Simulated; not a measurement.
**Structures of CaSi$_{2}$: which is lowest?**

Plane-wave DFT with scalar-relativistic PAW potentials, cutoff 500 eV, Γ-centred meshes chosen by cell and gap, Gaussian smearing with energies taken to zero width. Every cell was relaxed (cell and atoms) in a run of its own, within the symmetry of its start. Functional: r2SCAN.

Relaxed structures (starts from databases or built by putting these elements on another compound's sites):
A. R-3m, 3 atoms in the computed cell, a = 3.837 Å, c = 15.821 Å; sites (symmetry × multiplicity) Ca -3m × 3, Si 3m × 6; start: database
B. P-3m1, 3 atoms in the computed cell, a = 3.882 Å, c = 4.927 Å; sites (symmetry × multiplicity) Ca -3m. × 1, Si 3m. × 2; start: database

Problem. Rank them by energy. Could pressure change the order?

Solution.
| structure | group | E − E(lowest) (meV/atom) | V (Å³/atom) | gap on mesh (eV) |
| --- | --- | --- | --- | --- |
| A | R-3m | 0.0 | 22.41 | 0.00 |
| B | P-3m1 | 18.1 | 21.43 | 0.00 |

A is lowest, 18 meV/atom under B. B is denser by 0.98 Å³/atom, so pressure favours it: ΔE/ΔV, with ΔE in eV and 1 eV/Å³ = 160.2 GPa, gives about 3.0 GPa for equal enthalpy if both cells were rigid, a rough figure since the two compress differently. Other structures may lie lower than all of these, and vibrations aren't counted.

Of two timed runs behind this (r2SCAN cell relaxation; inputs of 3 atoms), the shorter took 43 s of wall time and the longer 2.8 min, on one thread (processor not recorded). The program was a development build.
